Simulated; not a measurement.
AgPt:

```xyz
2
Lattice="1.3977 0.8069 4.7465 -1.3977 0.8069 4.7465 0.0000 -1.6139 4.7465" Properties=species:S:1:pos:R:3 pbc="T T T"
Pt    0.0000    0.0000    7.1197
Ag    0.0000    0.0000    0.0000
```

The cell comes from a database or a generator and needn't be the stable form of this composition.

```yaml
Program: an electronic-structure code
Task: relaxation of cell and atoms
Functional: PBEsol0
Potentials_or_basis: built-in PAW
Cutoff: "420 eV (not typed: the program's choice for these potentials)"
k_mesh: 6 × 6 × 6
Occupations: fermi-dirac, width 0.05 eV
Spin: no spin polarisation
```

At the start: volume 16.06 Å³/atom.

Question: How do energy, volume and symmetry change on relaxing?

Answer: It ends after 5 steps and the volume is 15.48 Å³/atom (-3.6 %); space group R-3m (No. 166, to 0.05 Å).

Step by step:
| step | energy change (eV) | largest force (eV/Å) | volume (Å³) |
| --- | --- | --- | --- |
| 1 | 0.0000 | 0.0000 | 32.12 |
| 2 | -0.0268 | 0.0000 | 31.11 |
| 3 | -0.0275 | 0.0000 | 30.94 |
| 4 | -0.0275 | 0.0000 | 30.96 |
| 5 | -0.0267 | 0.0000 | 30.96 |

Final structure:
```yaml
crystal:
  lattice:
    - [1.38665, 0.80058, 4.64747]
    - [-1.38665, 0.80058, 4.64747]
    - [0.00000, -1.60116, 4.64747]
  atoms:
    - { symbol: Pt, position: [0.50000, 0.50000, 0.50000] }
    - { symbol: Ag, position: [0.00000, 0.00000, 0.00000] }
```

Caveat: the k mesh is coarse (spacing up to 0.44 Å⁻¹), so the values aren't converged, least of all with exact exchange; the plane-wave basis is chosen anew once the cell has moved, so the energies of steps on either side of that aren't comparable; the PAW data sets come from PBE, with cores solved anew for the run's functional, which leaves a small shift of forces and pressure.

Run time: the PBEsol0 cell relaxation behind this (2 atoms in its input) took 4.8 min on one NVIDIA H100 GPU, with 2 threads of AMD EPYC 7R13 (Zen 3). The host was shared with other jobs. The program was a development build.
